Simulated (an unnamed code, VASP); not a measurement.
# One calculation of Al2O3, two programs

File INCAR:

```
PREC = Accurate ; ENCUT = 520
EDIFF = 1E-7 ; ISMEAR = 0
SIGMA = 0.05 ; LREAL = F
LASPH = T ; NELM = 100
ALGO = Normal ; ISIF = 2
LWAVE = F ; LCHARG = F
NBANDS = 20
```

The input KPOINTS:

```
Automatic mesh
0
Gamma
  9 9 9
```

File POSCAR:

```
Al2O3
1.0
    1.6209107078      0.9358332335      5.3053766776
   -1.6209107078      0.9358332335      5.3053766776
    0.0000000000     -1.8716664670      5.3053766776
Al O
2 3
Direct
    0.8070612800      0.8070612800      0.8070612800
    0.3067396100      0.3067396100      0.3067396100
    0.9718274100      0.9718274100      0.9718274100
    0.4178758700      0.4178758700      0.4178758700
    0.1934948100      0.1934948100      0.1934948100
```

Input for the unnamed code:

```yaml
crystal:
  lattice:
    - [1.6209107078, 0.9358332335, 5.3053766776]
    - [-1.6209107078, 0.9358332335, 5.3053766776]
    - [0.0, -1.871666467, 5.3053766776]
  atoms:
    - { symbol: Al, position: [0.80706128, 0.80706128, 0.80706128] }
    - { symbol: Al, position: [0.30673961, 0.30673961, 0.30673961] }
    - { symbol: O, position: [0.97182741, 0.97182741, 0.97182741] }
    - { symbol: O, position: [0.41787587, 0.41787587, 0.41787587] }
    - { symbol: O, position: [0.19349481, 0.19349481, 0.19349481] }
basis:
  ecutwfc: 420
kpoints:
  mp_grid: { grid: [9, 9, 9] }
hamiltonian:
  xc: lda
scf:
  occupations: { method: gaussian, width: 0.05 }
output:
  forces: true
  stress: true
  eigenvalues: true
```

Change from the starting cell: strain +0.080 along x and y, -0.080 along z, atoms carried along.

Alike in both runs: task single point; functional LDA; k mesh 9 × 9 × 9; occupations gaussian, width 0.05 eV; no spin polarisation.

|  | VASP | unnamed code |
| --- | --- | --- |
| version | VASP 6.6.1 | unnamed code |
| potentials or method | VASP PAW LDA potentials, release 64 (Al, O) | scalar-relativistic, plane waves, PAW |
| plane-wave cutoff (eV) | 520 | 420 |
| valence electrons in the cell | 24 | 24 |

VASP gave:

- gap on the k mesh at the Fermi level (eV): 3.04
- least direct gap on the mesh (eV): 3.04
- pressure (GPa): -15.6
- largest component of the traceless stress (GPa): 29.29
- rms of the force components (eV/Å): 0.554

Question: Which values does the unnamed code return?

Answer: gap on the k mesh at the Fermi level (eV): 3.04; least direct gap on the mesh (eV): 3.04; pressure (GPa): -16.2; largest component of the traceless stress (GPa): 28.87; rms of the force components (eV/Å): 0.536.

Atom by atom the forces differ by 0.020 eV/Å (rms over components).

Caveats: so large a pressure means that the cell lies far from this level's equilibrium, or that cutoff or potentials fall short (VASP); an odd mesh through Γ misses points on the zone boundary, where band edges often lie; forces of over 1 eV/Å show positions far from the minimum, so gaps and moduli don't describe the material at rest.
